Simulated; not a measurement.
A plane-wave DFT run (scalar-relativistic PAW potentials unless the input names others): input and command.

```yaml
crystal:
  lattice:
    - [5.1705104984, 0.0, 0.0]
    - [-2.5852552492, 4.4777934422, 0.0]
    - [0.0, 0.0, 8.644323076]
  atoms:
    - { symbol: Si, position: [0.6666666667, 0.3333333333, 0.937314724] }
    - { symbol: Si, position: [0.6666666667, 0.3333333333, 0.562685276] }
    - { symbol: Si, position: [0.3333333333, 0.6666666667, 0.062685276] }
    - { symbol: Si, position: [0.3333333333, 0.6666666667, 0.437314724] }
    - { symbol: O, position: [0.0, 0.4331666016, 0.0] }
    - { symbol: O, position: [0.4331666016, 0.4331666016, 0.5] }
    - { symbol: O, position: [0.5668333984, 0.0, 0.5] }
    - { symbol: O, position: [0.5668333984, 0.5668333984, 0.0] }
    - { symbol: O, position: [0.0, 0.5668333984, 0.5] }
    - { symbol: O, position: [0.6666666667, 0.3333333333, 0.75] }
    - { symbol: O, position: [0.3333333333, 0.6666666667, 0.25] }
    - { symbol: O, position: [0.4331666016, 0.0, 0.0] }
basis:
  ecutwfc: 420
kpoints:
  mp_grid: { grid: [6, 6, 4] }
hamiltonian:
  xc: pbe
scf:
  occupations: { method: gaussian, width: 0.02 }
  mixing: { algorithm: anderson, beta: 0.005, ndim: 1 }
  max_iter: 50
output:
  forces: true
  eigenvalues: true
  stress: true
```

```bash
dft run input.yaml --threads 2 --pin off --max-ram 5120MiB --backend cpu --events-out ev --progress --plain --runs-dir out
```

Abridged log:
```
Basis set: ecut = 420 eV, 3899 PW (Γ), exchange–correlation on 72×72×120 points (8 copies of the dense FFT grid, shifted against one another)
Bands: 44, of which v1, the nominal top of the filled ones, is band 32 counted from 1 (31 counted from 0)
Symmetry: 12 space group operations
k-points: 21 of 144 (time reversal used)
SCF iter   1: F=—  HF=-7096.331835 eV  |F-HF|=—  |Δ(HF+E_count)|=         —  Δρ=1.28e-3  dr2=2.10e-3  ethr=1.77e-3  ⟨swp⟩=8.0  Hψ=4936  notcnv=0  defer=13
SCF iter   2: F=—  HF=-7096.332015 eV  |F-HF|=—  |Δ(HF+E_count)|=   1.81e-4  Δρ=1.18e-3  dr2=1.72e-3  ethr=3.29e-6  ⟨swp⟩=2.5  Hψ=1813  notcnv=0  defer=79
SCF iter   3: F=—  HF=-7096.332031 eV  |F-HF|=—  |Δ(HF+E_count)|=   1.51e-5  Δρ=1.17e-3  dr2=1.70e-3  ethr=2.69e-6  ⟨swp⟩=1.0  Hψ=834  notcnv=0  defer=18
automatic band count: iteration 3 solves 41 bands in place of 44: the levels show a gap, and the empty bands left out lie too high to hold charge; the band table lists the bands solved (type scf.n_extra_bands for more)
SCF iter   4: F=—  HF=-7096.332041 eV  |F-HF|=—  |Δ(HF+E_count)|=   1.04e-5  Δρ=1.16e-3  dr2=1.67e-3  ethr=2.65e-6  ⟨swp⟩=1.0  Hψ=834  notcnv=0  defer=18
SCF iter   5: F=—  HF=-7096.332055 eV  |F-HF|=—  |Δ(HF+E_count)|=   1.44e-5  Δρ=1.15e-3  dr2=1.64e-3  ethr=2.61e-6  ⟨swp⟩=1.0  Hψ=834  notcnv=0  defer=18
SCF iter   6: F=—  HF=-7096.332066 eV  |F-HF|=—  |Δ(HF+E_count)|=   1.02e-5  Δρ=1.14e-3  dr2=1.61e-3  ethr=2.56e-6  ⟨swp⟩=1.0  Hψ=834  notcnv=0  defer=18
SCF iter   7: F=—  HF=-7096.332078 eV  |F-HF|=—  |Δ(HF+E_count)|=   1.25e-5  Δρ=1.13e-3  dr2=1.58e-3  ethr=2.52e-6  ⟨swp⟩=1.0  Hψ=834  notcnv=0  defer=18
SCF iter   8: F=—  HF=-7096.332085 eV  |F-HF|=—  |Δ(HF+E_count)|=   6.80e-6  Δρ=1.12e-3  dr2=1.55e-3  ethr=2.47e-6  ⟨swp⟩=1.0  Hψ=834  notcnv=0  defer=18
   ...
SCF iter  29: F=—  HF=-7096.332327 eV  |F-HF|=—  |Δ(HF+E_count)|=   1.31e-5  Δρ=9.48e-4  dr2=1.07e-3  ethr=1.69e-6  ⟨swp⟩=1.0  Hψ=834  notcnv=0  defer=18
SCF iter  30: F=—  HF=-7096.332338 eV  |F-HF|=—  |Δ(HF+E_count)|=   1.08e-5  Δρ=9.41e-4  dr2=1.05e-3  ethr=1.66e-6  ⟨swp⟩=1.0  Hψ=834  notcnv=0  defer=18
SCF iter  31: F=—  HF=-7096.331726 eV  |F-HF|=—  |Δ(HF+E_count)|=   6.12e-4  Δρ=9.33e-4  dr2=1.03e-3  ethr=1.56e-6  ⟨swp⟩=10.0  Hψ=4420  notcnv=0
Mixer restart at iter 31: flushing history
automatic band count: iteration 31 solves 44 bands in place of 41: the mixing has stalled, and the SCF is to minimise its free energy, so it keeps every band
iteration 31: the SCF's residuals had fallen too slowly under its mixing. It goes on by minimising its free energy, and can end on another state than longer mixing would; under `scf.algorithm: density_mixing` no SCF does so, but by `scf.convergence.dm_fallback`
SCF iter  32: F=—  HF=-7096.333436 eV  |F-HF|=—  |Δ(HF+E_count)|=   1.71e-3  Δρ=6.14e-4  dr2=4.99e-4  ethr=1.56e-6  ⟨swp⟩=6.2  Hψ=6569  notcnv=0
SCF iter  33: F=—  HF=-7096.333283 eV  |F-HF|=—  |Δ(HF+E_count)|=   1.53e-4  Δρ=9.95e-5  dr2=1.43e-5  ethr=7.80e-7  ⟨swp⟩=5.0  Hψ=3639  notcnv=0
SCF iter  34: F=—  HF=-7096.333279 eV  |F-HF|=—  |Δ(HF+E_count)|=   3.76e-6  Δρ=1.55e-5  dr2=3.25e-7  ethr=2.24e-8  ⟨swp⟩=3.1  Hψ=2516  notcnv=0
SCF iter  35: F=-7096.333279 eV  HF=-7096.333279 eV  |F-HF|=2.14e-8  |Δ(HF+E_count)|=   9.69e-8  Δρ=4.29e-6  dr2=2.53e-8  ethr=1.56e-10  ⟨swp⟩=2.9  Hψ=3580  notcnv=0
SCF iter  36: F=-7096.333279 eV  HF=-7096.333279 eV  |F-HF|=2.14e-8  |Δ(HF+E_count)|=  5.46e-12  Δρ=4.29e-6  dr2=2.53e-8  ethr=3.96e-11  ⟨swp⟩=2.9  Hψ=3557  notcnv=0
SCF 1 converged in 36 iterations: F = -7096.333279 eV  dr2 = 2.53e-8
SCF converged after 36 iterations
Free energy (F): -7096.333279 eV
Harris-Foulkes:  -7096.333279 eV  (|F-HF|=2.14e-8)
Internal energy: -7096.333279 eV  (E = F + TS)
E sigma→0 (E₀):  -7096.333279 eV
Fermi energy:    2.965460 eV
--- Forces (eV/Å), atoms counted from 1 ---
  atom   1  Si     0.00000000     0.00000000     0.00099863
  atom   2  Si     0.00000000     0.00000000    -0.00099863
  atom   3  Si     0.00000000     0.00000000    -0.00099863
  atom   4  Si     0.00000000     0.00000000     0.00099863
  atom   5  O     -0.00231353     0.00400715     0.00000000
  atom   6  O      0.00231353     0.00400715     0.00000000
  atom   7  O     -0.00462706     0.00000000     0.00000000
  atom   8  O     -0.00231353    -0.00400715     0.00000000
  atom   9  O      0.00231353    -0.00400715     0.00000000
  atom  10  O      0.00000000     0.00000000     0.00000000
  atom  11  O      0.00000000     0.00000000     0.00000000
  atom  12  O      0.00462706     0.00000000     0.00000000
--- Stress (GPa, compression-positive) ---
       -1.010427       0.000000       0.000000
        0.000000      -1.010427       0.000000
        0.000000       0.000000      -1.071653
  P = ⅓ Tr σ = -1.0308 GPa (-10.308 kbar)
```

One setting here is unusual or wrong in general: mixing far too weak (scf.mixing: not typed → {"algorithm": "anderson", "beta": 0.005, "ndim": 1}). For this cell it did little harm to the result: the run converged in 36 SCF iterations with an energy at zero smearing within 0.01 meV/atom of the reference's, pressure -1.03 GPa, largest force 0.005 eV/Å, gap on the mesh 5.42 eV. A reference run on usual settings, whose relaxation ended at this geometry, converged, and the end of its own relaxation has pressure -1.03 GPa, largest force 0.005 eV/Å, gap on the mesh 5.42 eV (its cell was held, or driven to that pressure on purpose).

The run took 30 s on 2 threads of Intel(R) Xeon(R) Platinum 8259CL CPU @ 2.50GHz (Skylake/Cascade Lake), on a shared host, peak memory 0.71 GiB.